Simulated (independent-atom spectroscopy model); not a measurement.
**BiF₅: microprobe k-ratios**

Material: BiF₅, density 5.512 g/cm³ (from a cell in the Crystallography Open Database). k-ratios are calculated against notional pure-element standards by Monte Carlo with 8000 tracks; absorption is included, secondary fluorescence is not, and H to Be give no line. Absorption of lines under 1 keV comes from tables that are poor there, so their k-ratios are uncertain by tens of per cent; lines near an edge of the matrix are ill-defined too.

Beam 15 keV at normal incidence, take-off angle 52.5°.

| line | mass share (%) | k-ratio | k / mass fraction | escaping fraction | mean depth (nm) |
| --- | --- | --- | --- | --- | --- |
| Bi Mα | 68.8 | 0.604 | 0.88 | 0.85 | 320 |
| F Kα | 31.2 | 0.181 | 0.58 | 0.36 | 350 |

Run: 0.45 s of CPU time on 1 thread of Intel(R) Xeon(R) Processor @ 2.60GHz (shared host), peak memory 0.87 GiB. The time includes the standards where they had not yet been cached.
